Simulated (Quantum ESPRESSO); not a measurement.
# AlP (F-43m) in Quantum ESPRESSO: notebook, part 2 of 3

Quantum ESPRESSO 7.5. The steps go on from the part before.

## (3) Single point, PBEsol, 19.03 Å³/atom

pw.in reads:

```
&CONTROL
  calculation = 'scf'
  prefix = 'pwscf'
  outdir = './tmp'
  pseudo_dir = './pseudo'
  tprnfor = .true.
  tstress = .true.
  disk_io = 'nowf'
/
&SYSTEM
  ibrav = 0
  nat = 2
  ntyp = 2
  ecutwfc = 44
  nbnd = 9
  occupations = 'smearing'
  smearing = 'fd'
  degauss = 0.00367493
/
&ELECTRONS
  conv_thr = 4d-10
  electron_maxstep = 120
  mixing_beta = 0.5
/
ATOMIC_SPECIES
P     30.9738 P.upf
Al    26.9815 Al.upf
CELL_PARAMETERS angstrom
   0.0000000000    2.6698619393    2.6698619393
   2.6698619393    0.0000000000    2.6698619393
   2.6698619393    2.6698619393    0.0000000000
ATOMIC_POSITIONS crystal
P      0.7500000000    0.7500000000    0.7500000000
Al     0.0000000000    0.0000000000    0.0000000000
K_POINTS automatic
8 8 8 0 0 0
```

Potentials or basis: PseudoDojo 0.4.1 SR PBEsol standard.

Started as:

```sh
$ OMP_NUM_THREADS=1 pw.x -in pw.in > pw.out
```

pw.out:

```text
This program is part of the open-source Quantum ESPRESSO suite
     for quantum simulation of materials; please cite
         "P. Giannozzi et al., J. Phys.:Condens. Matter 21 395502 (2009);
         "P. Giannozzi et al., J. Phys.:Condens. Matter 29 465901 (2017);
         "P. Giannozzi et al., J. Chem. Phys. 152 154105 (2020);
     in publications or presentations arising from this work. More details at

     Message from routine setup:
     using ibrav=0 with symmetry is DISCOURAGED, use correct ibrav instead

     G-vector sticks info
     --------------------
     sticks:   dense  smooth     PW     G-vecs:    dense   smooth      PW
     Sum         613     613    199                10081    10081    1807

     Using Slab Decomposition

     bravais-lattice index     =            0
     lattice parameter (alat)  =       7.1351  a.u.
     unit-cell volume          =     256.8579 (a.u.)^3
     number of atoms/cell      =            2
     number of atomic types    =            2
     number of electrons       =         8.00
     number of Kohn-Sham states=            9
     kinetic-energy cutoff     =      44.0000  Ry
     charge density cutoff     =     176.0000  Ry
     scf convergence threshold =      4.0E-10
     mixing beta               =       0.5000
     number of iterations used =            8  plain     mixing
     Exchange-correlation= PBESOL
                           (   1   4  10   8   0   0   0)

     celldm(1)=   7.135143  celldm(2)=   0.000000  celldm(3)=   0.000000
     celldm(4)=   0.000000  celldm(5)=   0.000000  celldm(6)=   0.000000

     crystal axes: (cart. coord. in units of alat)
               a(1) = (   0.000000   0.707107   0.707107 )
               a(2) = (   0.707107   0.000000   0.707107 )
               a(3) = (   0.707107   0.707107   0.000000 )

     reciprocal axes: (cart. coord. in units 2 pi/alat)
               b(1) = ( -0.707107  0.707107  0.707107 )
               b(2) = (  0.707107 -0.707107  0.707107 )
               b(3) = (  0.707107  0.707107 -0.707107 )

     PseudoPot. # 1 for P  read from file:
     P.upf
     Pseudo is Norm-conserving + core correction, Zval =  5.0
     Generated using ONCVPSP code by D. R. Hamann
     Using radial grid of 1298 points,  6 beta functions with:
                l(1) =   0
                l(2) =   0
                l(3) =   1
                l(4) =   1
                l(5) =   2
                l(6) =   2

     PseudoPot. # 2 for Al read from file:
     Al.upf
     Pseudo is Norm-conserving + core correction, Zval =  3.0
     Generated using ONCVPSP code by D. R. Hamann
     Using radial grid of 1876 points,  6 beta functions with:
                l(1) =   0
                l(2) =   0
                l(3) =   1
                l(4) =   1
                l(5) =   2
                l(6) =   2

     atomic species   valence    mass     pseudopotential
     P                 5.00    30.97380     P ( 1.00)
     Al                3.00    26.98150     Al( 1.00)

     24 Sym. Ops. (no inversion) found

   Cartesian axes

     site n.     atom                  positions (alat units)
         1        P      tau(   1) = (   1.0606602   1.0606602   1.0606602  )
         2        Al     tau(   2) = (   0.0000000   0.0000000   0.0000000  )

     number of k points=    29  Fermi-Dirac smearing, width (Ry)=  0.0037
                       cart. coord. in units 2pi/alat
        k(    1) = (   0.0000000   0.0000000   0.0000000), wk =   0.0039062
        k(    2) = (   0.0883883   0.0883883  -0.0883883), wk =   0.0312500
        k(    3) = (   0.1767767   0.1767767  -0.1767767), wk =   0.0312500
        k(    4) = (   0.2651650   0.2651650  -0.2651650), wk =   0.0312500
        k(    5) = (  -0.3535534  -0.3535534   0.3535534), wk =   0.0156250
        k(    6) = (   0.1767767   0.0000000   0.0000000), wk =   0.0234375
[... 21 lines left out ...]
        k(   28) = (  -0.7071068   0.1767767  -0.0000000), wk =   0.0468750
        k(   29) = (  -0.7071068   0.3535534   0.0000000), wk =   0.0234375

     Dense  grid:    10081 G-vectors     FFT dimensions: (  32,  32,  32)

     Initial potential from superposition of free atoms

     starting charge       7.9975, renormalised to       8.0000
     Starting wfcs are    8 randomized atomic wfcs +    1 random wfcs

     Self-consistent Calculation

     iteration #  1     ecut=    44.00 Ry     beta= 0.50
     Davidson diagonalization with overlap
     ethr =  1.00E-02,  avg # of iterations =  6.6

     total energy              =     -18.55042141 Ry
     estimated scf accuracy    <       0.09186737 Ry

     iteration #  2     ecut=    44.00 Ry     beta= 0.50
     Davidson diagonalization with overlap
     ethr =  1.15E-03,  avg # of iterations =  1.7

     total energy              =     -18.56202036 Ry
     estimated scf accuracy    <       0.00684911 Ry

     iteration #  3     ecut=    44.00 Ry     beta= 0.50
     Davidson diagonalization with overlap
     ethr =  8.56E-05,  avg # of iterations =  3.7
[... 22 lines left out ...]
     total energy              =     -18.56232287 Ry
     estimated scf accuracy    <       0.00000002 Ry

     iteration #  7     ecut=    44.00 Ry     beta= 0.50
     Davidson diagonalization with overlap
     ethr =  2.93E-10,  avg # of iterations =  3.5

     total energy              =     -18.56232288 Ry
     estimated scf accuracy    <          3.7E-09 Ry

     iteration #  8     ecut=    44.00 Ry     beta= 0.50
     Davidson diagonalization with overlap
     ethr =  4.61E-11,  avg # of iterations =  1.9

     End of self-consistent calculation

          k = 0.0000 0.0000 0.0000 (  1243 PWs)   bands (ev):

    -6.2929   5.6379   5.6379   5.6379   9.3765  10.2255  10.2255  10.2255
    14.4896

          k = 0.0884 0.0884-0.0884 (  1273 PWs)   bands (ev):

    -6.1061   4.3679   5.4782   5.4782   9.6061  10.5282  10.5282  10.9576
    13.9613

          k = 0.1768 0.1768-0.1768 (  1278 PWs)   bands (ev):

    -5.5766   2.3003   5.1652   5.1652   9.1303  10.8139  10.8139  12.8965
    13.9610

          k = 0.2652 0.2652-0.2652 (  1272 PWs)   bands (ev):

    -4.8512   0.5302   4.9182   4.9182   8.7418  10.5552  10.5552  13.8966
    15.4606

          k =-0.3536-0.3536 0.3536 (  1260 PWs)   bands (ev):

    -4.4262  -0.2563   4.8293   4.8293   8.6047  10.3876  10.3876  13.8934
    17.9132

          k = 0.1768 0.0000 0.0000 (  1279 PWs)   bands (ev):

    -6.0434   4.5266   5.1195   5.1195   9.5733  10.4423  11.0726  11.0726
    13.0240

          k = 0.2652 0.0884-0.0884 (  1282 PWs)   bands (ev):

    -5.6258   2.9213   4.7239   4.8157   9.3768  10.6688  11.3860  11.6809
    13.7231

          k = 0.3536 0.1768-0.1768 (  1280 PWs)   bands (ev):

    -4.9485   1.1289   4.3470   4.5056   9.1811  10.5947  11.5105  12.1678
    15.4089

          k =-0.2652-0.4419 0.4419 (  1260 PWs)   bands (ev):

    -4.3548  -0.0178   3.9496   4.5313   9.1083  10.3361  11.0893  13.9026
    15.7464

          k =-0.1768-0.3536 0.3536 (  1262 PWs)   bands (ev):

    -4.5052   0.2497   3.7804   4.7825   9.3311  10.4072  10.9143  14.0774
    14.9914

          k =-0.0884-0.2652 0.2652 (  1275 PWs)   bands (ev):

    -5.1944   1.6915   3.9241   5.1682   9.7559  10.7589  10.9672  12.6297
    13.2181

          k = 0.0000-0.1768 0.1768 (  1275 PWs)   bands (ev):

    -5.8036   3.3747   4.5314   5.4923  10.1670  10.4021  10.6820  11.8525
    12.9879

          k = 0.3536 0.0000 0.0000 (  1283 PWs)   bands (ev):

    -5.3309   2.6840   4.2388   4.2388   8.4033   9.6638  12.9076  12.9076
    14.0327

          k = 0.4419 0.0884-0.0884 (  1273 PWs)   bands (ev):

    -4.7570   1.5163   3.5857   3.9595   8.2576   9.5607  12.9541  13.2923
    16.1713

          k =-0.1768-0.5303 0.5303 (  1264 PWs)   bands (ev):

    -4.1423   0.4820   2.7570   3.9674   8.2813  10.9753  12.7929  12.8474
    16.7964

          k =-0.0884-0.4419 0.4419 (  1266 PWs)   bands (ev):

    -4.0408   0.3590   2.2866   4.2567   8.6485  11.9305  12.4133  13.5415
    14.9205

          k = 0.0000-0.3536 0.3536 (  1264 PWs)   bands (ev):

    -4.5777   1.0951   2.5605   4.7379   9.3808  11.8182  11.9227  12.5339
    13.2319

          k = 0.5303-0.0000 0.0000 (  1266 PWs)   bands (ev):

    -4.3238   0.9479   3.5965   3.5965   7.3688   8.3682  15.0959  15.0959
    16.6913

          k =-0.0884-0.6187 0.6187 (  1264 PWs)   bands (ev):

    -3.8487   0.3637   2.8164   3.5283   7.4623   8.8429  15.1877  15.2563
    17.4067

          k = 0.0000-0.5303 0.5303 (  1260 PWs)   bands (ev):

    -3.7181   0.3851   1.8833   3.7693   7.8850  10.7726  14.2824  14.6680
    15.4032

          k =-0.7071 0.0000 0.0000 (  1266 PWs)   bands (ev):

    -3.6887   0.0593   3.3698   3.3698   6.9348   7.9750  17.1698  17.1701
    17.9154

          k = 0.3536 0.1768 0.0000 (  1275 PWs)   bands (ev):

    -5.1263   2.0072   3.5735   4.6554   9.4635  10.5652  11.1227  12.6119
    14.1644

          k =-0.2652-0.4419 0.6187 (  1261 PWs)   bands (ev):

    -4.4570   0.7912   2.9819   4.2301   9.5512  10.4744  11.7785  12.8883
    15.3415

          k =-0.1768-0.3536 0.5303 (  1264 PWs)   bands (ev):

    -4.0788   0.1599   2.8511   4.0215   9.5430  10.1927  12.6659  13.5045
    14.8584

          k =-0.1768-0.5303 0.7071 (  1256 PWs)   bands (ev):

    -4.2018   0.8432   2.9164   3.4630   8.4919   9.5065  12.6848  15.0209
    16.1647

          k =-0.0884-0.4419 0.6187 (  1263 PWs)   bands (ev):

    -3.7873   0.4580   2.1580   3.2781   8.9120  10.9220  12.2840  14.2122
    15.5144

          k = 0.0000-0.3536 0.5303 (  1258 PWs)   bands (ev):

    -3.9295   0.6051   1.9879   3.6364   9.4075  11.3158  12.0350  13.7109
    15.0514

          k =-0.7071 0.1768-0.0000 (  1262 PWs)   bands (ev):

    -3.6575   0.2496   2.7523   2.8985   8.1109   9.1821  14.5061  14.9346
    17.2713

          k =-0.7071 0.3536 0.0000 (  1256 PWs)   bands (ev):

    -3.6254   0.5211   2.1532   2.5419   9.8638  11.7198  11.8491  12.1391
    17.3478

     the Fermi energy is     6.2954 ev

!    total energy              =     -18.56232288 Ry
     estimated scf accuracy    <          2.5E-11 Ry
     smearing contrib. (-TS)   =      -0.00000000 Ry
     internal energy E=F+TS    =     -18.56232288 Ry

     The total energy is F=E-TS. E is the sum of the following terms:
     one-electron contribution =       3.86942358 Ry
     hartree contribution      =       1.72759287 Ry
     xc contribution           =      -6.32659302 Ry
     ewald contribution        =     -17.83274630 Ry

     convergence has been achieved in   8 iterations

     Forces acting on atoms (cartesian axes, Ry/au):

     atom    1 type  1   force =    -0.00000000    0.00000000    0.00000000
     atom    2 type  2   force =     0.00000000   -0.00000000   -0.00000000

     Total force =     0.000000     Total SCF correction =     0.000000

     Computing stress (Cartesian axis) and pressure

          total   stress  (Ry/bohr**3)                   (kbar)     P=       72.03
   0.00048966   0.00000000   0.00000000           72.03        0.00        0.00
   0.00000000   0.00048966   0.00000000            0.00       72.03        0.00
   0.00000000   0.00000000   0.00048966            0.00        0.00       72.03

=------------------------------------------------------------------------------=
   JOB DONE.
=------------------------------------------------------------------------------=
```

It took 3.5 s on 1 thread of Arm Neoverse V2, shared host; peak memory 0.09 GiB.

What came out:

* Free energy: -252.5533 eV
* Pressure: 7.2 GPa
* Band gap on the k mesh: 1.30 eV, indirect (least direct gap 3.57 eV)

## (4) Single point, PBEsol, 19.44 Å³/atom

Changes to pw.in since step 3:

```diff
@@ -28,5 +28,5 @@
 CELL_PARAMETERS angstrom
-   0.0000000000    2.6698619393    2.6698619393
-   2.6698619393    0.0000000000    2.6698619393
-   2.6698619393    2.6698619393    0.0000000000
+   0.0000000000    2.6886644034    2.6886644034
+   2.6886644034    0.0000000000    2.6886644034
+   2.6886644034    2.6886644034    0.0000000000
 ATOMIC_POSITIONS crystal
```

Started as:

```sh
$ OMP_NUM_THREADS=1 pw.x -in pw.in > pw.out
```

It took 3.5 s on 1 thread of Arm Neoverse V2, shared host; peak memory 0.09 GiB.

The run converged. Its results:

| Item | Value |
| --- | --- |
| Free energy | -252.5837 eV |
| Pressure | 4.9 GPa |
| Band gap on the k mesh | 1.34 eV, indirect (least direct gap 3.56 eV) |

## (5) Single point, PBEsol, 19.84 Å³/atom

Changes to pw.in since step 4:

```diff
@@ -28,5 +28,5 @@
 CELL_PARAMETERS angstrom
-   0.0000000000    2.6886644034    2.6886644034
-   2.6886644034    0.0000000000    2.6886644034
-   2.6886644034    2.6886644034    0.0000000000
+   0.0000000000    2.7072075025    2.7072075025
+   2.7072075025    0.0000000000    2.7072075025
+   2.7072075025    2.7072075025    0.0000000000
 ATOMIC_POSITIONS crystal
```

Started as:

```sh
$ OMP_NUM_THREADS=1 pw.x -in pw.in > pw.out
```

Wall time 3.5 s (1 thread of Arm Neoverse V2, shared host); peak memory 0.09 GiB.

The run converged. Its results:

```
Free energy            : -252.6030 eV
Pressure               : 2.8 GPa
Band gap on the k mesh : 1.39 eV, indirect (least direct gap 3.38 eV)
```

## (6) Single point, PBEsol, 20.25 Å³/atom

Changes to pw.in since step 5:

```diff
@@ -28,5 +28,5 @@
 CELL_PARAMETERS angstrom
-   0.0000000000    2.7072075025    2.7072075025
-   2.7072075025    0.0000000000    2.7072075025
-   2.7072075025    2.7072075025    0.0000000000
+   0.0000000000    2.7255000000    2.7255000000
+   2.7255000000    0.0000000000    2.7255000000
+   2.7255000000    2.7255000000    0.0000000000
 ATOMIC_POSITIONS crystal
```

Potentials or basis: PseudoDojo 0.4.1 SR PBEsol standard.

Started as:

```sh
$ OMP_NUM_THREADS=1 pw.x -in pw.in > pw.out
```

Wall time 3.5 s (1 thread of Arm Neoverse V2, shared host); peak memory 0.09 GiB.

Results (log left out):

| Property | Result |
| --- | --- |
| Free energy | -252.6121 eV |
| Pressure | 0.9 GPa |
| Band gap on the k mesh | 1.43 eV, indirect (least direct gap 3.21 eV) |

## (7) Single point, PBEsol, 20.65 Å³/atom

Changes to pw.in since step 6:

```diff
@@ -28,5 +28,5 @@
 CELL_PARAMETERS angstrom
-   0.0000000000    2.7255000000    2.7255000000
-   2.7255000000    0.0000000000    2.7255000000
-   2.7255000000    2.7255000000    0.0000000000
+   0.0000000000    2.7435501949    2.7435501949
+   2.7435501949    0.0000000000    2.7435501949
+   2.7435501949    2.7435501949    0.0000000000
 ATOMIC_POSITIONS crystal
```

Started as:

```sh
$ OMP_NUM_THREADS=1 pw.x -in pw.in > pw.out
```

Wall time 3.6 s (1 thread of Arm Neoverse V2, shared host); peak memory 0.09 GiB.

Results (log left out):

```yaml
Free_energy: -252.6121 eV
Pressure: -0.8 GPa
Band_gap_on_the_k_mesh: 1.46 eV, indirect (least direct gap 3.05 eV)
```

## (8) Single point, PBEsol, 21.06 Å³/atom

Changes to pw.in since step 7:

```diff
@@ -28,5 +28,5 @@
 CELL_PARAMETERS angstrom
-   0.0000000000    2.7435501949    2.7435501949
-   2.7435501949    0.0000000000    2.7435501949
-   2.7435501949    2.7435501949    0.0000000000
+   0.0000000000    2.7613659551    2.7613659551
+   2.7613659551    0.0000000000    2.7613659551
+   2.7613659551    2.7613659551    0.0000000000
 ATOMIC_POSITIONS crystal
```

Started as:

```sh
$ OMP_NUM_THREADS=1 pw.x -in pw.in > pw.out
```

Run time: 3.9 s. Hardware: 1 thread of Arm Neoverse V2, shared host; peak memory 0.09 GiB.

Results (log left out):

- Free energy: -252.6039 eV
- Pressure: -2.4 GPa
- Band gap on the k mesh: 1.50 eV, indirect (least direct gap 2.89 eV)

## (9) Single point, PBEsol, 21.46 Å³/atom

Changes to pw.in since step 8:

```diff
@@ -28,5 +28,5 @@
 CELL_PARAMETERS angstrom
-   0.0000000000    2.7613659551    2.7613659551
-   2.7613659551    0.0000000000    2.7613659551
-   2.7613659551    2.7613659551    0.0000000000
+   0.0000000000    2.7789547475    2.7789547475
+   2.7789547475    0.0000000000    2.7789547475
+   2.7789547475    2.7789547475    0.0000000000
 ATOMIC_POSITIONS crystal
```

Potentials or basis: PseudoDojo 0.4.1 SR PBEsol standard.

Started as:

```sh
$ OMP_NUM_THREADS=1 pw.x -in pw.in > pw.out
```

It took 3.7 s on 1 thread of Arm Neoverse V2, shared host; peak memory 0.09 GiB.

Results (log left out):

| Property | Result |
| --- | --- |
| Free energy | -252.5882 eV |
| Pressure | -3.8 GPa |
| Band gap on the k mesh | 1.53 eV, indirect (least direct gap 2.73 eV) |

## (10) Equation of state, PBEsol

Potentials or basis: PseudoDojo 0.4.1 SR PBEsol standard.

This step only gathers the single runs of the series.

What came out:

* Equilibrium volume: 20.45 Å³/atom
* Bulk modulus: 87 GPa
* Pressure derivative of the bulk modulus: 4.1

Energy against volume, from the lowest point:
```
volume (Å³/atom)  energy (meV/atom)
          19.031              29.44
          19.436              14.22
          19.841               4.59
          20.246               0.01
          20.651               0.00
          21.056               4.12
          21.461              11.97
```

(Continued in part 3 of 3.)
